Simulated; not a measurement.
# Two inputs for LiTi₂P₄H₃O₁₆

Cell: a computed structure from the Materials Project (it need not be an observed phase), taken as it stands.

```
CELL_PARAMETERS angstrom
5.02172 0.00000 0.00000
-1.57702 7.25756 0.00000
-0.33109 -0.09899 8.06082
ATOMIC_POSITIONS crystal
Li 0.39322 0.85066 0.12127
Ti 0.98468 0.48587 0.00185
Ti 0.49389 0.00610 0.50518
H 0.40720 0.42998 0.55307
H 0.59607 0.57352 0.45066
H 0.93853 0.97558 0.98035
P 0.10065 0.25068 0.66522
P 0.38838 0.23653 0.15307
P 0.60709 0.75388 0.84398
P 0.89641 0.75129 0.33223
O 0.14611 0.85857 0.43233
O 0.03013 0.30604 0.83751
O 0.20053 0.37755 0.16296
O 0.21874 0.43695 0.57140
O 0.34848 0.66732 0.93503
O 0.54191 0.81668 0.66693
O 0.25640 0.06297 0.05740
O 0.32631 0.13825 0.66785
O 0.66192 0.85662 0.32169
O 0.73647 0.93035 0.95333
O 0.46688 0.18459 0.33414
O 0.65683 0.34444 0.07400
O 0.78072 0.56405 0.42519
O 0.80420 0.62129 0.83591
O 0.99164 0.69705 0.16443
O 0.84685 0.14794 0.56779
```

Atoms are numbered from 1 in the order listed; like atoms form one site, named after its first atom.

Reference run. Method: Kohn–Sham DFT, PBE, plane waves and PAW, scalar-relativistic, 420 eV cutoff, Γ-centred 4×3×3 k-points, Fermi–Dirac smearing 0.02 eV.

(1) The input is changed as follows: `hamiltonian.hubbard`: not typed → {sites: [{species: Ti, l: d, u_eff: -5.0}]}; `scf.max_iter`: not typed → 50. What happens to V_zz (10²¹ V/m²) and η?

## Answers

(1) 

| site | atom | V_zz reference | η reference | V_zz changed | η changed |
| --- | --- | --- | --- | --- | --- |
| Li | 1 | 0.12 | 0.95 | 0.12 | 0.88 |
| Ti2 | 2 | -2.68 | 0.34 | -2.58 | 0.29 |
| Ti3 | 3 | 4.72 | 0.42 | 4.59 | 0.44 |
| H4 | 4 | 4.04 | 0.17 | 4.04 | 0.17 |
| H6 | 6 | 2.59 | 0.08 | 2.59 | 0.08 |
| P7 | 7 | 2.15 | 0.50 | 2.12 | 0.47 |
| P8 | 8 | -3.09 | 0.55 | -3.09 | 0.53 |
| P9 | 9 | 2.05 | 0.15 | 2.04 | 0.08 |
| O11 | 11 | 9.79 | 0.07 | 9.27 | 0.10 |
| O13 | 13 | 9.25 | 0.23 | 8.98 | 0.19 |
| O21 | 21 | 9.86 | 0.23 | 9.36 | 0.28 |
| O22 | 22 | 9.93 | 0.11 | 9.26 | 0.17 |
| O23 | 23 | 13.42 | 0.93 | 13.42 | 0.93 |

The largest change of V_zz is on O22, from 9.93 to 9.26. In per cent, |V_zz| changes by -4 to -3 on Ti, 0 on H, -1 to 0 on P, -7 to 0 on O (all sites that start above 0.5). The table leaves out 13 of the 26 sites, with |V_zz| up to 13.45; their tensors move by 0.54 at most along any direction. The statements above cover all sites. SCF iterations: 10 and 14. The changed input holds a negative U, so its numbers aren't properties of the crystal.

On the reference run: The largest force is 0.5 eV/Å, so the atoms aren't at the calculated equilibrium and relaxing them would move these values. With these PAW files V_zz is typically within 2 to 3 % of all-electron values, but misses above 10 % occur on Li.

Timing: of two timed runs behind this (inputs of 26 atoms), the shorter took 1.9 min of wall time and the longer 2.6 min, on one thread of Arm Neoverse V1. Launch command: `dft run input.yaml --threads 1 --pin off --max-ram 2560MiB --backend cpu --events-out ev --progress --plain --runs-dir out`. The hosts were shared, so the times are rough. The program was a development build.
